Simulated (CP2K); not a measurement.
The system is Al2O3.

```
CELL_PARAMETERS angstrom
5.28129 0.00000 0.00000
2.16224 4.81838 0.00000
-1.83722 -1.18928 4.65786
ATOMIC_POSITIONS crystal
Al 0.05656 0.28881 0.58921
Al 0.90148 0.74472 0.42863
Al 0.22581 0.06697 0.03837
Al 0.75678 0.93922 0.94544
O 0.16613 0.43223 0.34944
O 0.07690 0.95873 0.27255
O 0.56757 0.80768 0.15104
O 0.84874 0.57568 0.62179
O 0.97433 0.03164 0.75949
O 0.42570 0.15433 0.84405
```

The cell comes from a database or a generator and needn't be the stable form of this composition.

The cell isn't the ideal one: all atoms moved at random.

Base run:

| Property | Result |
| --- | --- |
| Program | CP2K 2026.2 |
| Functional | PBE |
| Potentials or basis | GTH_POTENTIALS Al GTH-PBE-q3, O GTH-PBE-q6; TZVP-MOLOPT-SR-GTH, TZVP-MOLOPT-GTH basis |
| Density cutoff | 9524 eV |
| k mesh | 5 × 5 × 5 |
| Occupations | fermi-dirac, width 0.05 eV |
| Spin | no spin polarisation |

Its results: band gap on the k mesh 3.50 eV, direct; pressure 9.7 GPa; largest force 14.520 eV/Å.

Problem. The run is repeated on the same cell with these changes: potentials or basis from GTH_POTENTIALS Al GTH-PBE-q3, O GTH-PBE-q6; TZVP-MOLOPT-SR-GTH, TZVP-MOLOPT-GTH basis to GTH_POTENTIALS Al GTH-PBE-q3, O GTH-PBE-q6; DZVP-MOLOPT-SR-GTH basis; basis sets from Al TZVP-MOLOPT-SR-GTH-q3, O TZVP-MOLOPT-GTH-q6 to Al DZVP-MOLOPT-SR-GTH-q3, O DZVP-MOLOPT-SR-GTH-q6. What comes out?

Solution. Band gap on the k mesh 3.52 eV, direct; pressure 10.6 GPa; largest force 14.806 eV/Å.

Caveats: the basis of atomic orbitals isn't converged, which shifts pressures, moduli and gaps; forces of over 1 eV/Å show positions far from the minimum, so gaps and moduli don't describe the material at rest.

Run times: of two timed runs behind this (PBE band structure; inputs of 10 atoms), the shorter needed 98 s of wall time and the longer 4.2 min, on one thread of Arm Neoverse V1. Launch command: `OMP_NUM_THREADS=1 cp2k.psmp -i al2o3_bands.inp -o al2o3_bands.out`. The hosts were shared with other jobs, which can slow a run.
